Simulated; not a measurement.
Theory: DFT PBE+D3(BJ), scalar-relativistic, plane waves, PAW. Settings: cutoff 420 eV, Γ-centred meshes spaced at most about 0.3 Å⁻¹ (2π included), Gaussian smearing. No spin polarisation.

All energies are static (0 K, no zero-point motion).

Compare these two cells of KI, each relaxed at this level.

A. Space group Pm-3m (No. 221), cubic, a = 4.237 Å. K is surrounded by 8 I at 3.67 Å and 6 K at 4.24 Å; I is surrounded by 8 K at 3.67 Å and 6 I at 4.24 Å.

B. Space group Fm-3m (No. 225), cubic, a = 7.002 Å. K has 6 I at 3.50 Å; I has 6 K at 3.50 Å.

**Question.** Which form is favoured at zero pressure, and by what margin per atom?

**Answer.** B is lower, by 34 meV/atom. A has the caesium chloride type, space group Pm-3m (No. 221), 38.0 Å³/atom and a gap of 3.43 eV on its mesh; B has the rock salt type, space group Fm-3m (No. 225), 42.9 Å³/atom and a gap of 4.03 eV. Counting I atoms around K (those within 1.25 times the shortest such distance or 1.15 times the sum of covalent radii), A has K 8 and B has K 6. The lower one is the more open, so pressure narrows the difference. Origin: A, invented, matching a Materials Project cell; B, reached from a Materials Project cell. Shaken at random and relaxed again, A came back. Checks on A: no imaginary mode on a 2×2×2 q mesh.

These runs have no spin–orbit coupling, which can matter for I. Kohn–Sham gaps at this level usually fall short of measured ones. The missing spin–orbit coupling can work the other way here.
